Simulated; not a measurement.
**TiPd: single point with PBE**

TiPd:

```xyz
2
Lattice="3.1800 0.0000 0.0000 0.0000 3.1800 0.0000 0.0000 0.0000 3.1800" Properties=species:S:1:pos:R:3 pbc="T T T"
Pd    0.0000    0.0000    0.0000
Ti    1.5900    1.5900    1.5900
```

* Program: an electronic-structure code
* Task: single point
* Functional: PBE
* Potentials or basis: built-in PAW
* Cutoff: 420 eV (not typed: the program's choice for these potentials)
* k mesh: 8 × 8 × 8
* Occupations: gaussian, width 0.022 eV
* Spin: no spin polarisation

```json
{"Pressure": "-0.4 GPa", "Band gap on the k mesh": "none (metal or under the smearing width)"}
```

Levels at points of the mesh, in eV from the Fermi level:
| k point | band 12 | band 13 | band 14 | band 15 | band 16 | band 17 | band 18 | band 19 |
| --- | --- | --- | --- | --- | --- | --- | --- | --- |
| (0.00, 0.00, 0.00) | -2.94 | -2.94 | -2.94 | 0.50 | 0.50 | 2.14 | 2.14 | 2.14 |
| (0.00, 0.00, -0.50) | -3.24 | -3.24 | -2.55 | -0.79 | -0.49 | 0.41 | 0.41 | 1.55 |
| (0.00, -0.50, -0.50) | -3.86 | -1.86 | -0.67 | 0.54 | 0.54 | 0.91 | 2.18 | 2.18 |
| (-0.50, -0.50, -0.50) | -1.82 | -1.82 | -1.61 | -1.61 | -1.61 | 2.35 | 2.35 | 6.83 |

It took 0.78 s on 2 threads of Arm Neoverse V1, with other jobs on the host, peak memory 0.29 GiB.
